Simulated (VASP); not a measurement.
# CaS: self-consistent run

CaS, I4mm (no. 107), 2 atoms in the cell. PBE; PAW potentials Ca_sv, S (PBE set).

The cell is changed on purpose: last atom moved by 0.05 Å along z, cell strained by +1.5% along z.

What the run is for: all.

## Input

INCAR:
```
SYSTEM = CaS
GGA = PE
ISMEAR = 0
SIGMA = 0.03
LWAVE = .False.
LCHARG = .False.
ISIF = 2
PREC = Accurate
LASPH = .True.
LREAL = .False.
ALGO = Normal
EDIFF = 1E-8
NELM = 120
GGA_COMPAT = .False.
ENCUT = 700
EFERMI = MIDGAP
NBANDS = 28
ADDGRID = .False.
```

KPOINTS:
```
Automatic mesh
0
Gamma
  13 13 13
  0 0 0
```

POSCAR:
```
CaS
1.0
    0.0000000000      2.8430000000      2.8856450000
    2.8430000000      0.0000000000      2.8856450000
    2.8430000000      2.8430000000      0.0000000000
Ca S
1 1
Direct
    0.0000000000      0.0000000000      0.0000000000
    0.5087935300      0.5087935300      0.4912064700
```

Commands:
```
cat potpaw_PBE.64/Ca_sv/POTCAR potpaw_PBE.64/S/POTCAR > POTCAR
mpirun -np 1 vasp_std > vasp.out
```

## Result

- Pressure (GPa): 0.19
- Gap on the mesh (eV): 2.405
- Fermi level (eV): 3.858

Levels at the zone centre (eV from the valence top there):

| 1 | 2 | 3 |
|---|---|---|
| 0.000 | 0.000 | 4.067 |

The largest force is 0.132 eV/A.

VASP 6.6.1 took 186 s on 1 core (Intel Xeon 6975P-C (Granite Rapids)), a shared host.
